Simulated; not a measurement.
Input and command of a plane-wave DFT calculation:

```yaml
crystal:
  lattice:
    - [2.9193980238, 0.0, 0.0]
    - [-1.4596990119, 2.5282728524, 0.0]
    - [0.0, 0.0, 4.713]
  atoms:
    - { symbol: Ti, position: [0.6666666667, 0.3333333333, 0.27874] }
    - { symbol: Ti, position: [0.3333333333, 0.6666666667, 0.72126] }
    - { symbol: O, position: [0.0, 0.0, 0.0] }
basis:
  ecutwfc: 300
kpoints:
  mp_grid: { grid: [18, 18, 10] }
hamiltonian:
  xc: pbe
scf:
  occupations: { method: gaussian, width: 0.1 }
output:
  forces: true
  stress: true
  eigenvalues: true
```

```bash
dft run input.yaml --threads 1 --pin off --max-ram 2560MiB --backend cpu --events-out ev --progress --plain --runs-dir out
```

Processor: Intel(R) Xeon(R) Processor @ 2.50GHz (Skylake/Cascade Lake), 1 thread, on a host shared with other jobs.

**Question.** How long does it run, and how much memory does it take?

**Answer.** About 19 s on 1 thread of Intel(R) Xeon(R) Processor @ 2.50GHz (Skylake/Cascade Lake), on a shared host, peak memory 0.43 GiB. It solves 19 bands at 330 k points (the mesh reduced by the symmetry that the task leaves, which can be less than the crystal's) with about 391 plane waves, in 7 SCF iterations.
